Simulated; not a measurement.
Crystal: ScGa3.

```
Ga Sc
1.0
     4.09500    0.00000    0.00000
     0.00000    4.09500    0.00000
     0.00000    0.00000    4.09500
Ga Sc
3 1
Direct
  0.50000 0.50000 0.00000
  0.50000 0.00000 0.50000
  0.00000 0.50000 0.50000
  0.00000 0.00000 0.00000
```

- Program: an electronic-structure code
- Task: relaxation of cell and atoms
- Functional: LDA
- Potentials or basis: built-in PAW
- Cutoff: 420 eV (not typed: the program's choice for these potentials)
- k mesh: 7 × 7 × 7
- Occupations: fermi-dirac, width 0.05 eV
- Spin: no spin polarisation

At the start: volume 17.17 Å³/atom.

How do energy, volume and symmetry change on relaxing?

It ends after 5 steps and the volume is 15.91 Å³/atom (-7.3 %); space group Pm-3m (No. 221, to 0.05 Å).

The path:
```csv
step,energy change (eV),largest force (eV/Å),volume (Å³)
1,0.0000,0.0000,68.67
2,-0.0750,0.0000,61.62
3,-0.0931,0.0000,64.03
4,-0.0939,0.0000,63.65
5,-0.0930,0.0000,63.65
```

Final structure:
```
Ga Sc
1.0
     3.99266    0.00000    0.00000
     0.00000    3.99266    0.00000
     0.00000    0.00000    3.99266
Ga Sc
3 1
Direct
  0.50000 0.50000 0.00000
  0.50000 0.00000 0.50000
  0.00000 0.50000 0.50000
  0.00000 0.00000 0.00000
```

Caveat: the plane-wave basis is chosen anew once the cell has moved, so the energies of steps on either side of that aren't comparable; the PAW data sets come from PBE, with cores solved anew for the run's functional, which leaves a small shift of forces and pressure.

Cost: the LDA cell relaxation behind this (4 atoms in its input) needed 3.4 s (wall time) on 2 threads of AMD EPYC 9R45 (Zen 5), with a peak memory of 0.44 GiB. Command: `dft run input.yaml --threads 2 --pin off --max-ram 5632MiB --backend cpu --events-out ev --progress --plain --runs-dir out`. The host was shared with other jobs. The program was a development build.
